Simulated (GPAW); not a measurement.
Here is a GPAW 26.7.0 calculation.

Contents of run.py:

```python
from ase import Atoms
from ase.dft.bandgap import bandgap
from ase.io import write
from ase.units import GPa
from gpaw import GPAW, PW

atoms = Atoms(['Sn', 'Sn', 'Ti', 'Ti', 'Ti', 'Ti', 'C', 'C'],
              cell=[[3.170173017, 0.0, 0.0],
                    [-1.5850865085, 2.7454503671, 0.0],
                    [0.0, 0.0, 13.6952021]],
              scaled_positions=[[0.6666666667, 0.3333333333, 0.25],
                                [0.3333333333, 0.6666666667, 0.75],
                                [0.6666666667, 0.3333333333, 0.91865634],
                                [0.6666666667, 0.3333333333, 0.58134366],
                                [0.3333333333, 0.6666666667, 0.41865634],
                                [0.3333333333, 0.6666666667, 0.08134366],
                                [0.0, 0.0, 0.5],
                                [0.0, 0.0, 0.0]],
              pbc=True)

calc = GPAW(mode=PW(600),
            xc='LDA',
            kpts={'size': (7, 7, 2), 'gamma': True},
            occupations={'name': 'fermi-dirac', 'width': 0.05},
            nbands=71,
            maxiter=120,
            txt='gpaw.txt')
atoms.calc = calc
energy = atoms.get_potential_energy()
forces = atoms.get_forces()
stress = atoms.get_stress()
calc.write('gs.gpw')
write('result.traj', atoms)
print(f'Energy: {energy:.6f} eV')
print('Forces (eV/A):')
print(forces.round(4))
print('Stress (GPa):', (stress / GPa).round(3))
print('Fermi level:', round(calc.get_fermi_level(), 4), 'eV')
print(f'Gap: {bandgap(calc)[0]:.4f} eV, direct: {bandgap(calc, direct=True)[0]:.4f} eV')
```

Potentials or basis: the program's PAW data sets (release 1.2.1) made for this functional, pw.

Command:

```bash
$ OMP_NUM_THREADS=1 python run.py
```

Problem. Predict the largest force.

Solution. 0.404 eV/Å.

Problem. Estimate the band gap on the k mesh.

Solution. None (metal or under the smearing width).

Stress tensor (GPa, compression positive):
```
-8.25  0.00  0.00
 0.00 -8.25  0.00
 0.00  0.00 -7.64
```

Caveat: the cutoff is short for stress and forces, so pressures can be off by a GPa or more.

Run time: the LDA single point behind this (8 atoms in its input) took 84 s of wall time on one thread of Intel Xeon Platinum 8488C (Sapphire Rapids). The host was shared, so the time is rough.
